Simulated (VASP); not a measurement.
KTiS2 under changes of volume

One of the cells (21.616 Å³/atom); the others are scaled copies at fixed shape and fractional positions:

```
CELL_PARAMETERS angstrom
1.84341 1.06429 7.34520
-1.84341 1.06429 7.34520
0.00000 -2.12858 7.34520
ATOMIC_POSITIONS crystal
Ti 0.00000 0.00000 0.00000
K 0.50000 0.50000 0.50000
S 0.27053 0.27053 0.27053
S 0.72947 0.72947 0.72947
```

The cell comes from a database or a generator and needn't be the stable form of this composition.

* Program: VASP 6.6.1
* Functional: PBE
* Potentials or basis: VASP PAW PBE potentials, release 64 (Ti_sv, K_sv, S)
* Cutoff: 520 eV
* k mesh: 9 × 9 × 9
* Occupations: fermi-dirac, width 0.05 eV
* Spin: no spin polarisation

```tsv
volume (Å³/atom)	energy over the lowest point (meV/atom)	pressure (GPa)	largest force (eV/Å)
19.921	10.17	3.5	0.422
20.344	?	?	?
20.768	0.00	0.4	0.145
21.616	4.94	-2.2	0.094
22.040	12.14	-3.3	0.200
22.464	22.06	-4.2	0.299
```

Question: What does the run at 20.344 Å³/atom give?

Answer: Energy over the lowest point 2.99 meV/atom; pressure 1.9 GPa; largest force 0.278 eV/Å.

Worked out: A Birch-Murnaghan fit of order 3 (a polynomial in V^(-2/3)) to the other rows has its minimum at 20.89 Å³/atom with B0 = V·E''(V) = 68 GPa and B' = 4.4 at fixed shape and positions, which overstates the stiffness. It gives 2.99 meV/atom at 20.344 Å³/atom, against the run's 2.99, and -dE/dV = 1.9 GPa, against 1.9.

Energies are extrapolated to zero smearing.

Time and hardware: 6 timed runs behind this (PBE equation of state; inputs of 4 atoms) took 5.2 to 6.1 min of wall time each (median 5.5 min), on one MPI rank of Intel Xeon 6975P-C (Granite Rapids). Launch command: `mpirun -np 1 vasp_std > vasp.out`. The hosts were shared with other jobs.
